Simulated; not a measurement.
Set up this calculation, as the native input.

| Item | Value |
| --- | --- |
| Task | band structure |
| Functional | PBE |
| Potentials or basis | built-in PAW |
| Cutoff | 420 eV (not typed: the program's choice for these potentials) |
| k mesh | 8 × 8 × 5 |
| Occupations | fermi-dirac, width 0.05 eV |
| Spin | collinear spin, ferromagnetic start |
| Starting moments | [2.0, 2.0, 2.0, 2.0, 0.0, 0.0, 0.0, 0.0, 0.0, 0.0, 0.0, 0.0] μB |
| Path | [["G", "Y", "F", "L", "I"], ["I1", "Z", "F1"], ["Y", "X1"], ["X", "G", "N"], ["M", "G"]] |
| Points for each segment of the path | 10 |

The system is VO2.

```xyz
12
Lattice="6.0150 -1.8465 0.0000 6.0150 1.8465 0.0000 -1.7804 0.0000 6.1682" Properties=species:S:1:pos:R:3 pbc="T T T"
V    -0.0673    0.0000    4.3177
V    10.3170    0.0000    1.8505
V     1.8563    0.0000    1.6963
V     8.3934    0.0000    4.4719
O     2.0356    0.0000    3.8675
O     8.2141    0.0000    2.3007
O     0.0729    0.0000    2.4981
O    10.1767    0.0000    3.6701
O     1.6321    0.0000    0.0555
O     8.6176    0.0000    6.1127
O     3.8243    0.0000    1.6716
O     6.4254    0.0000    4.4966
```

The input as run:

input.yaml

```yaml
crystal:
  lattice:
    - [6.015, -1.8465, 0.0]
    - [6.015, 1.8465, 0.0]
    - [-1.7803600742, 0.0, 6.1682021697]
  atoms:
    - { symbol: V, position: [0.098, 0.098, 0.7], spin: 2.0 }
    - { symbol: V, position: [0.902, 0.902, 0.3], spin: 2.0 }
    - { symbol: V, position: [0.195, 0.195, 0.275], spin: 2.0 }
    - { symbol: V, position: [0.805, 0.805, 0.725], spin: 2.0 }
    - { symbol: O, position: [0.262, 0.262, 0.627] }
    - { symbol: O, position: [0.738, 0.738, 0.373] }
    - { symbol: O, position: [0.066, 0.066, 0.405] }
    - { symbol: O, position: [0.934, 0.934, 0.595] }
    - { symbol: O, position: [0.137, 0.137, 0.009] }
    - { symbol: O, position: [0.863, 0.863, 0.991] }
    - { symbol: O, position: [0.358, 0.358, 0.271] }
    - { symbol: O, position: [0.642, 0.642, 0.729] }
hamiltonian:
  xc: pbe
  pseudopotentials: { kind: paw }
magnetization:
  spin_polarized: true
kpoints:
  mp_grid: { grid: [8, 8, 5] }
  band_path:
    path:
      - [[0.0, 0.0, 0.0], [0.5, 0.5, 1.0], [-0.914796534, -0.914796534, 2.0667543307], [0.5, 0.5, 0.5], [0.2887847709, 0.7112152291, 0.5]]
      - [[-0.2887847709, 0.2887847709, -0.5], [0.0, 0.0, -0.5], [1.914796534, 1.914796534, -1.0667543307]]
      - [[0.5, 0.5, 1.0], [0.391662365, 0.608337635, 1.0]]
      - [[-0.391662365, 0.391662365, 0.0], [0.0, 0.0, 0.0], [0.0, 0.5, 0.5]]
      - [[0.0, 0.5, 0.0], [0.0, 0.0, 0.0]]
    npoints: 10
scf:
  occupations: { method: fermi_dirac, width: 0.05 }
  n_extra_bands: 30
output:
  forces: true
  stress: true
  eigenvalues: true
  fatbands: true
```

Potentials or basis: built-in PAW.

Command:

```bash
$ dft run input.yaml --threads 2 --pin off --max-ram 5120MiB --backend cpu --events-out ev --progress --plain --runs-dir out
```

Results of the run:

```
Pressure               : 4.1 GPa
Largest force          : 3.123 eV/Å
Band gap on the k mesh : none (metal or under the smearing width)
Net moment             : 4.00 μB per cell
Absolute moment        : 4.91 μB per cell
Site moments           : V +0.92, +0.62; O -0.02, -0.06, -0.07, -0.04 μB
```

Caveat: the pressure holds a Pulay correction of +0.7 GPa for the finite cutoff; semilocal functionals often make such compounds metallic where correlation or magnetic order opens a gap, which also shifts bond lengths; forces of over 1 eV/Å show positions far from the minimum, so gaps and moduli don't describe the material at rest.

Wall time 3.3 min on 2 threads of Arm Neoverse V1, on a shared host, peak memory 1.5 GiB.
